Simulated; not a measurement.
Field gradients of SrZrS₃ from run to run

Cell of run 1: a computed structure from the Materials Project (it need not be an observed phase), taken as it stands.

```yaml
crystal:
  lattice:
    - [7.15876, 0.00000, 0.00000]
    - [0.00000, 9.80481, 0.00000]
    - [0.00000, 0.00000, 6.76185]
  atoms:
    - { symbol: Sr, position: [0.07998, 0.25000, 0.47501] }
    - { symbol: Sr, position: [0.42002, 0.75000, 0.97501] }
    - { symbol: Sr, position: [0.57998, 0.25000, 0.02499] }
    - { symbol: Sr, position: [0.92002, 0.75000, 0.52499] }
    - { symbol: Zr, position: [0.00000, 0.00000, 0.00000] }
    - { symbol: Zr, position: [0.50000, 0.00000, 0.50000] }
    - { symbol: Zr, position: [0.50000, 0.50000, 0.50000] }
    - { symbol: Zr, position: [0.00000, 0.50000, 0.00000] }
    - { symbol: S, position: [0.51980, 0.75000, 0.40193] }
    - { symbol: S, position: [0.98020, 0.25000, 0.90193] }
    - { symbol: S, position: [0.01980, 0.75000, 0.09807] }
    - { symbol: S, position: [0.48020, 0.25000, 0.59807] }
    - { symbol: S, position: [0.30308, 0.05030, 0.19227] }
    - { symbol: S, position: [0.19692, 0.94970, 0.69227] }
    - { symbol: S, position: [0.80308, 0.44970, 0.30773] }
    - { symbol: S, position: [0.69692, 0.55030, 0.80773] }
    - { symbol: S, position: [0.30308, 0.44970, 0.19227] }
    - { symbol: S, position: [0.19692, 0.55030, 0.69227] }
    - { symbol: S, position: [0.80308, 0.05030, 0.30773] }
    - { symbol: S, position: [0.69692, 0.94970, 0.80773] }
```

Sites (sets of like atoms) are named by element and the number of their first atom in this list.

All runs are DFT with the program (plane waves and PAW, scalar-relativistic unless spin–orbit coupling is named, Γ-centred meshes, Fermi–Dirac smearing where given) in this cell.

Run 1: PBE, atoms as given; 420 eV, 4×3×4 k-points, smearing 0.02 eV.
Run 2: r2SCAN, atoms as given; 500 eV, 4×3×4 k-points, smearing 0.02 eV.
Run 3: PBE, gradients read without the response of the cores, atoms as given; 420 eV, 4×3×4 k-points, smearing 0.02 eV.

(1) What does each run give, and what moves the gradients most?

Results:

(1) 

```json
{"run": "1", "Sr V_zz (η)": "-2.95 (0.05)", "Zr V_zz (η)": "2.01 (0.47)", "S9 V_zz (η)": "1.60 (0.55)", "S13 V_zz (η)": "-2.48 (0.49)"}
{"run": "2", "Sr V_zz (η)": "-3.04 (0.08)", "Zr V_zz (η)": "1.95 (0.43)", "S9 V_zz (η)": "1.91 (0.37)", "S13 V_zz (η)": "-2.49 (0.71)"}
{"run": "3", "Sr V_zz (η)": "-2.90 (0.06)", "Zr V_zz (η)": "1.97 (0.46)", "S9 V_zz (η)": "1.56 (0.55)", "S13 V_zz (η)": "-2.44 (0.48)"}
```

V_zz in 10²¹ V/m². Against run 1, the gradient tensors on these sites move by at most 0.37 in run 2 (S13), 0.05 in run 3 (Zr). Taken one at a time, the functional (r2SCAN with its higher cutoff) moves the tensors on these sites by up to 0.37 (largest principal value of the change, on S13), the response of the cores by 0.05 (Zr).

Without spin–orbit coupling (the program notes it for Sr and Zr) the gradients can shift by some per cent, and by up to a factor of two, as the program warns.

Time and hardware: 3 timed runs behind this (inputs of 20 atoms) took 88 s to 2.7 min of wall time each, on one thread of Arm Neoverse V2. Launch command: `dft run input.yaml --threads 1 --pin off --max-ram 2560MiB --backend cpu --events-out ev --progress --plain --runs-dir out`. The hosts were shared with other jobs. The program was a development build.
